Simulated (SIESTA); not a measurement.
Crystal: ZrO2.

```
Zr O
1.0
     5.14870    0.00000    0.00000
     0.00000    5.20230    0.00000
    -0.84776    0.00000    5.25516
Zr O
4 8
Direct
  0.27620 0.46030 0.70900
  0.72380 0.96030 0.79100
  0.72380 0.53970 0.29100
  0.27620 0.03970 0.20900
  0.06940 0.16850 0.84630
  0.93060 0.66850 0.65370
  0.93060 0.83150 0.15370
  0.06940 0.33150 0.34630
  0.44900 0.74410 0.97920
  0.55100 0.24410 0.52080
  0.55100 0.25590 0.02080
  0.44900 0.75590 0.47920
```

Base run:

| Item | Value |
| --- | --- |
| Program | SIESTA 5.4.2 |
| Functional | optB88-vdW |
| Potentials or basis | PseudoDojo 0.4 standard (PBE files) |
| Basis | DZP (energy shift 0.002 Ry) |
| Grid cutoff | 800 Ry |
| Energy shift | 0.002 Ry |
| k mesh | 5 × 5 × 5 |
| Occupations | fermi-dirac, width 0.05 eV |
| Spin | no spin polarisation |

Its results: band gap on the k mesh 3.47 eV, indirect (least direct gap 3.53 eV); pressure 9.2 GPa; largest force 0.367 eV/Å.

The run is repeated on the same cell with these changes: functional from optB88-vdW to BLYP. What comes out?

Band gap on the k mesh 3.50 eV, indirect (least direct gap 3.56 eV); pressure 17.0 GPa; largest force 0.361 eV/Å.

Caveats: semicore shells carry a single zeta, which can move pressures by several GPa and volumes by a few percent; the potentials were made for another functional, which shifts forces and pressure; the basis of atomic orbitals isn't converged, which shifts pressures, moduli and gaps; so large a pressure means that the cell lies far from this level's equilibrium, or that cutoff or potentials fall short (some runs).

Wall-clock times with 12 atoms in the input: BLYP band structure, 4.4 min; optB88-vdW band structure, 5.3 min. They ran on one thread of Arm Neoverse V2. Launch command: `siesta < ZrO2.fdf > ZrO2.out 2>&1`. This isn't a like-for-like benchmark. The hosts were shared with other jobs.
